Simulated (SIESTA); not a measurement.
**HgS under changes of volume**

One of the cells (25.047 Å³/atom); the others are scaled copies at fixed shape and fractional positions:

```
Hg S
1.0
     0.00000    2.92585    2.92585
     2.92585    0.00000    2.92585
     2.92585    2.92585    0.00000
Hg S
1 1
Direct
  0.00000 0.00000 0.00000
  0.75000 0.75000 0.75000
```

Measurements of this composition are mostly on another form, of space group No. 152.

| Property | Result |
| --- | --- |
| Program | SIESTA 5.4.2 |
| Functional | OLYP |
| Potentials or basis | PseudoDojo 0.4 standard (PBE files) |
| Basis | DZP (energy shift 0.002 Ry) |
| Grid cutoff | 800 Ry |
| Energy shift | 0.002 Ry |
| k mesh | 8 × 8 × 8 |
| Occupations | fermi-dirac, width 0.05 eV |
| Spin | no spin polarisation |

```tsv
volume (Å³/atom)	energy over the lowest point (meV/atom)	pressure (GPa)
23.544	?	?
24.045	105.65	10.6
24.546	75.27	8.9
25.047	49.86	7.4
25.548	29.24	5.9
26.049	12.72	4.7
26.550	0.00	3.5
```

Problem. What does the run at 23.544 Å³/atom give?

Solution. Energy over the lowest point 141.85 meV/atom; pressure 12.6 GPa.

Worked out: A Birch-Murnaghan fit of order 3 (a polynomial in V^(-2/3)) to the other rows has no minimum within the range. It gives 141.75 meV/atom at 23.544 Å³/atom, against the run's 141.85, and -dE/dV = 12.5 GPa, against 12.6.

Energies are extrapolated to zero smearing.

Caveats: semicore shells carry a single zeta, which can move pressures by several GPa and volumes by a few percent; the potentials were made for another functional, which shifts forces and pressure; the basis of atomic orbitals isn't converged, which shifts pressures, moduli and gaps.

Timing: 7 timed runs behind this (OLYP single point; inputs of 2 atoms) needed 20 to 23 s of wall time each (median 22 s), on one thread of Arm Neoverse V1. Launch command of the longest: `siesta HgS.fdf > HgS.out 2>&1`. The hosts were shared with other jobs.
